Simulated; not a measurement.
Bulk crystal (TaN) after relaxation:

```cif
data_structure
_symmetry_space_group_name_H-M 'P-6m2'
_symmetry_Int_Tables_number 187
_cell_length_a 2.9240
_cell_length_b 2.9240
_cell_length_c 2.8707
_cell_angle_alpha 90.000
_cell_angle_beta 90.000
_cell_angle_gamma 120.000
_cell_volume 21.26
loop_
_atom_site_label
_atom_site_type_symbol
_atom_site_symmetry_multiplicity
_atom_site_Wyckoff_symbol
_atom_site_fract_x
_atom_site_fract_y
_atom_site_fract_z
_atom_site_occupancy
Ta1 Ta 1 d 0.33333 0.66667 0.50000 1
N1 N 1 a 0.00000 0.00000 0.00000 1
```

Miller indices refer to the conventional cell of P-6m2 (No. 187), a = 2.924 Å, b = 2.924 Å, c = 2.871 Å, α = 90.00°, β = 90.00°, γ = 120.00°.

These are results of DFT PBEsol, scalar-relativistic, plane waves, PAW, not measurements. Cutoff 420 eV, Gaussian smearing of 0.10 eV, no spin polarisation. A dipole correction acts along the normal.

A relaxed slab with low-index faces, about a nanometre thick, has these properties:

```json
{"Surface energy (mean of both faces)": "3.48 J/m²", "Work function": "4.49 eV"}
```

(1) Which low-index plane was cut, and which atoms end it?

Spin-orbit coupling is left out, which matters for the bands of heavy elements.

## Answers

(1) The (110) plane, with TaN in the top plane and TaN in the bottom one as cut, before relaxation. The planes from bottom to top: TaN, TaN, TaN, TaN, TaN, TaN, TaN, TaN.

The reference crystal is a form of TaN, which isn't its usual structure.

Wall times, where recorded: PBEsol single point (2 runs, 2 to 16 atoms), 8.7 to 54 s each on 2 threads of Intel Xeon Platinum 8488C (Sapphire Rapids); PBEsol cell relaxation (2 atoms), 2.6 min on one thread of Intel Xeon at 2.5 GHz (Skylake/Cascade Lake); PBEsol relaxation (16 atoms), 6.6 min on 2 threads of Intel Xeon Platinum 8488C (Sapphire Rapids). Each time covers all that its run computed. The hosts were shared, and the program was a development build.
